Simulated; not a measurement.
Runs of the program on B2Ru. It takes space group Pmmn (No. 59, orthorhombic). Conventional cell: a = 2.865 Å, b = 4.645 Å, c = 4.045 Å, α = 90.00°, β = 90.00°, γ = 90.00°. Ru (site symmetry mm2) has 8 B at 2.16 to 2.25 Å as nearest neighbours. B (site symmetry m) has 3 B at 1.77 to 1.90 Å as nearest neighbours.

| task | level | potentials or basis | k mesh | cutoff (eV) | smearing | basis error allowed | mesh quality | gap on the mesh (eV) | pressure (GPa) | largest force (eV/Å) |
| --- | --- | --- | --- | --- | --- | --- | --- | --- | --- | --- |
| band structure | LDA | all-electron LAPW, scalar-relativistic | 9 × 6 × 7 | 279 | fermi-dirac 0.05 eV | 0.002 eV/atom | not flagged | - | -10.5 | (a) |
| single point | PBEsol | all-electron LAPW, scalar-relativistic | 9 × 6 × 7 | 303 | fermi-dirac 0.05 eV | 0.001 eV/atom | not flagged | none | -4.8 | 0.48 |
| band structure | PBEsol | all-electron LAPW, scalar-relativistic | 9 × 6 × 7 | 278 | fermi-dirac 0.05 eV | 0.002 eV/atom | not flagged | - | -4.8 | 0.48 |
| phonons | PBEsol | all-electron LAPW, scalar-relativistic | 9 × 6 × 7 | 295 | fermi-dirac 0.05 eV | 0.002 eV/atom | not flagged | none | - | 0.48 |
| single point | PBEsol | all-electron LAPW, scalar-relativistic | 5 × 4 × 4 | 278 | fermi-dirac 0.03 eV | 0.002 eV/atom | coarse | none | -4.5 | 0.50 |
| density of states | PBEsol | all-electron PAW datasets made for the crystal | 9 × 6 × 7 | 380 | fermi-dirac 0.05 eV | - | not flagged | none | -4.8 | 0.48 |

Alike in all rows: no spin polarisation; cell as given.

Q: Estimate the missing entries.

A: (a) 0.46.

Caveats: some runs use coarse meshes; a metal's response needs a denser mesh (some runs); the k mesh is thin for a metal, which can move the energy by tens of meV per atom (some runs); the program warned that the printed levels may be off, so bands, gaps and densities of states are rough (some runs).

A k mesh can miss the band edges, and the runs leave out spin-orbit coupling on Ru.

A gap of «none» marks a metal or a gap under the smearing width.

Not every run made on this cell is shown here.

Time and hardware: 6 timed runs behind this took 14 s to 12 min of wall time each (median 24 s), on 4 threads of Arm Neoverse V1 or Intel Xeon at 2.5 GHz (Skylake/Cascade Lake). For example: PBEsol single point (2 runs, 6 atoms), 14 to 23 s each; PBEsol band structure (6 atoms), 22 s; LDA band structure (6 atoms), 25 s; PBEsol phonon run, 12 min. Launch command: `dft run input.yaml --threads 4 --pin off --max-ram 12288MiB --backend cpu --events-out ev --progress --plain --runs-dir out`. Each time covers all that its run computed. The hosts were shared, so the times are rough. The program was a development build.
